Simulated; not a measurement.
This input for Ca2Cu6P5 was spoiled on purpose:

```yaml
crystal:
  lattice:
    - [-2.0086686631, 2.0086686631, 12.3239294346]
    - [2.0086686631, -2.0086686631, 12.3239294346]
    - [2.0086686631, 2.0086686631, -12.3239294346]
  atoms:
    - { symbol: Ca, position: [0.6489489811, 0.6489489811, 0.0] }
    - { symbol: Ca, position: [0.3510510189, 0.3510510189, 0.0] }
    - { symbol: Cu, position: [0.75, 0.25, 0.5] }
    - { symbol: Cu, position: [0.9462807509, 0.4462807509, 0.5] }
    - { symbol: Cu, position: [0.4462807509, 0.9462807509, 0.5] }
    - { symbol: Cu, position: [0.0537192491, 0.5537192491, 0.5] }
    - { symbol: Cu, position: [0.5537192491, 0.0537192491, 0.5] }
    - { symbol: Cu, position: [0.25, 0.75, 0.5] }
    - { symbol: P, position: [0.8024403501, 0.8024403501, 0.0] }
    - { symbol: P, position: [0.5, 0.5, 0.0] }
    - { symbol: P, position: [0.1975596499, 0.1975596499, 0.0] }
    - { symbol: P, position: [0.8944200897, 0.8944200897, 0.0] }
    - { symbol: P, position: [0.1055799103, 0.1055799103, 0.0] }
basis:
  ecutwfc: 420
  ecutrho_ratio: 4
kpoints:
  mp_grid: { grid: [8, 8, 8] }
hamiltonian:
  xc: pbe
scf:
  occupations: { method: gaussian, width: 0.05 }
  max_iter: 75
output:
  forces: true
  stress: true
total_charge: 4
```

Launched as:
```sh
dft run input.yaml --threads 8 --pin off --max-ram 14336MiB --backend cpu --events-out ev --progress --plain --runs-dir out
```

What the program printed:

```
SCF iter   1: F=—  HF=-47259.348673 eV  |F-HF|=—  |Δ(HF+E_count)|=         —  Δρ=2.96e-1  dr2=2.62e2
SCF iter   2: F=—  HF=-47228.867898 eV  |F-HF|=—  |Δ(HF+E_count)|=    3.05e1  Δρ=1.26e-1  dr2=7.46e1
SCF iter   3: F=—  HF=-47220.617901 eV  |F-HF|=—  |Δ(HF+E_count)|=    8.25e0  Δρ=6.54e-2  dr2=5.24e1
SCF iter   4: F=—  HF=-47217.742878 eV  |F-HF|=—  |Δ(HF+E_count)|=    2.88e0  Δρ=4.63e-2  dr2=1.58e1
SCF iter   5: F=—  HF=-47217.683665 eV  |F-HF|=—  |Δ(HF+E_count)|=   5.92e-2  Δρ=3.46e-2  dr2=6.69e0
SCF iter   6: F=—  HF=-47217.216758 eV  |F-HF|=—  |Δ(HF+E_count)|=   4.67e-1  Δρ=1.99e-2  dr2=6.27e-1
SCF iter   7: F=—  HF=-47217.175401 eV  |F-HF|=—  |Δ(HF+E_count)|=   4.14e-2  Δρ=1.21e-2  dr2=8.14e-1
SCF iter   8: F=—  HF=-47217.138989 eV  |F-HF|=—  |Δ(HF+E_count)|=   3.64e-2  Δρ=7.81e-3  dr2=1.73e-1
...
SCF iter  13: F=—  HF=-47217.133024 eV  |F-HF|=—  |Δ(HF+E_count)|=   3.14e-4  Δρ=1.07e-4  dr2=4.92e-5
SCF iter  14: F=—  HF=-47217.133028 eV  |F-HF|=—  |Δ(HF+E_count)|=   3.33e-6  Δρ=5.61e-5  dr2=1.13e-5
SCF iter  15: F=—  HF=-47217.133029 eV  |F-HF|=—  |Δ(HF+E_count)|=   7.93e-7  Δρ=1.52e-5  dr2=8.05e-7
SCF iter  16: F=-47217.133029 eV  HF=-47217.133029 eV  |F-HF|=5.79e-9  |Δ(HF+E_count)|=   7.61e-9  Δρ=1.84e-6  dr2=1.29e-8
```

```
SCF 1 converged in 16 iterations: F = -47217.133029 eV  dr2 = 1.29e-8
SCF converged after 16 iterations
Free energy (F): -47217.133029 eV
E sigma→0 (E₀):  -47217.127848 eV
Entropy (-TS):   -0.010360 eV (-0.797 meV/atom)
Fermi energy:    11.350087 eV
--- Forces (eV/Å), atoms counted from 1 ---
  atom   1  Ca     0.00000000     0.00000000     0.37417103
  atom   2  Ca     0.00000000     0.00000000    -0.37417103
  atom   3  Cu     0.00000000     0.00000000     0.00000000
  atom   4  Cu     0.00000000     0.00000000     0.18131104
  atom   5  Cu     0.00000000     0.00000000     0.18131104
  atom   6  Cu     0.00000000     0.00000000    -0.18131104
  atom   7  Cu     0.00000000     0.00000000    -0.18131104
  atom   8  Cu     0.00000000     0.00000000     0.00000000
  atom   9  P      0.00000000     0.00000000     0.11473154
  atom  10  P      0.00000000     0.00000000     0.00000000
  atom  11  P      0.00000000     0.00000000    -0.11473154
  atom  12  P      0.00000000     0.00000000     0.09376674
  atom  13  P      0.00000000     0.00000000    -0.09376674
--- Stress (GPa, compression-positive) ---
        8.662532       0.000000       0.000000
        0.000000       8.662532       0.000000
        0.000000       0.000000       6.893653
  P = ⅓ Tr σ = 8.0729 GPa (80.729 kbar)
```

What is wrong with it?

A charge that the system can't hold. Against the sound input: total_charge: 4 (the cap on iterations is only a precaution).

The run converged all the same; its pressure of 8 GPa shows the fault against the sound run's. The net charge is balanced by a uniform background. Run time: 8.9 s on 8 threads of Intel(R) Xeon(R) 6975P-C (Granite Rapids) (shared host), peak memory 1.5 GiB. The run before the change (PBE, 420 eV, 8×8×8 mesh) gave:

| run | P (GPa) | gap on the mesh (eV) | cell moment (μB) | largest force component (eV/Å) |
| --- | --- | --- | --- | --- |
| sound | 0.0 | metal | – | 0.009 |
| spoiled | 8.1 | metal | – | 0.374 |

The chain of runs began from a structure of the Materials Project database, expanded in volume; all values here are this work's own. Such entries can be computed or ordered models and not known phases.

Of that run: The cell is a metal with an odd number of electrons, and spin polarisation wasn't tried.
